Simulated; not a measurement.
RbBr: the effect of functional

RbBr:

```
Rb Br
1.0
     0.00000    3.47210    3.47210
     3.47210    0.00000    3.47210
     3.47210    3.47210    0.00000
Rb Br
1 1
Direct
  0.00000 0.00000 0.00000
  0.50000 0.50000 0.50000
```

The cell isn't the ideal one: volume scaled by 1.04.

Alike in all runs:

* Program: an electronic-structure code
* Task: single point
* Potentials or basis: all-electron LAPW, scalar-relativistic
* Cutoff: 116 eV (chosen from the basis error)
* Basis error allowed: 0.001 eV/atom
* k mesh: 7 × 7 × 7
* Occupations: fermi-dirac, width 0.05 eV
* Spin: no spin polarisation

Task: One run gave: gap on the mesh 4.13 eV; pressure -0.5 GPa. Which functional did it use?
A. r2SCAN
B. LDA
C. PBEsol

Result: C.

```csv
functional,gap on the mesh (eV),pressure (GPa)
LDA,3.86,-1.6
PBEsol,4.13,-0.5
r2SCAN,4.87,-0.1
```

Caveats: an odd mesh through Γ misses points on the zone boundary, where band edges often lie.

Runs at the PBE level aren't shown here.

Wall times with 2 atoms in the input: LDA single point, 4.6 s; PBEsol single point, 5 s; r2SCAN single point, 6.7 s. They ran on one thread of Arm Neoverse V1. This isn't a like-for-like benchmark. The hosts were shared, and the program was a development build.
